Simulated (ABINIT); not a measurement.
The system is RbCl.

```
CELL_PARAMETERS angstrom
3.93597 0.00000 0.00000
0.00000 3.93597 0.00000
0.00000 0.00000 3.93597
ATOMIC_POSITIONS crystal
Rb 0.00000 0.00000 0.00000
Cl 0.50000 0.50000 0.50000
```

Measurements of this composition are mostly on another form, of space group No. 225.

```yaml
Program: ABINIT 10.8.3 (patched build)
Task: single point
Functional: PBE
Potentials_or_basis: JTH PAW PBE v2.0
Cutoff: 680 eV
k_mesh: 7 × 7 × 7
Occupations: fermi-dirac, width 0.05 eV
Spin: no spin polarisation
```

On this cell: pressure 1.0 GPa; largest force zero by symmetry; band gap on the k mesh 4.98 eV, indirect (least direct gap 5.05 eV).

The same run follows on a disturbed copy (atoms moved at random, drawn with an rms of 0.05 Å):

```
CELL_PARAMETERS angstrom
3.93597 0.00000 0.00000
0.00000 3.93597 0.00000
0.00000 0.00000 3.93597
ATOMIC_POSITIONS crystal
Rb 0.00691 0.01004 0.99409
Cl 0.50768 0.51469 0.51125
```

Problem. What does the disturbed cell give?

Solution. The energy moves by +0.3 meV/atom; pressure 1.1 GPa; largest force 0.080 eV/Å; band gap on the k mesh 4.98 eV, indirect (least direct gap 5.05 eV).

Forces on the atoms (eV/Å):
```
Rb  -0.014  0.040  0.068
Cl   0.014 -0.040 -0.068
```

Caveats: an odd mesh through Γ misses points on the zone boundary, where band edges often lie.

Of two timed runs behind this (PBE single point; inputs of 2 atoms), the shorter needed 16 s of wall time and the longer 1.8 min, on one thread of Arm Neoverse V2. Launch command: `abinit run.abi > log 2>&1`. The hosts were shared, so the times are rough.
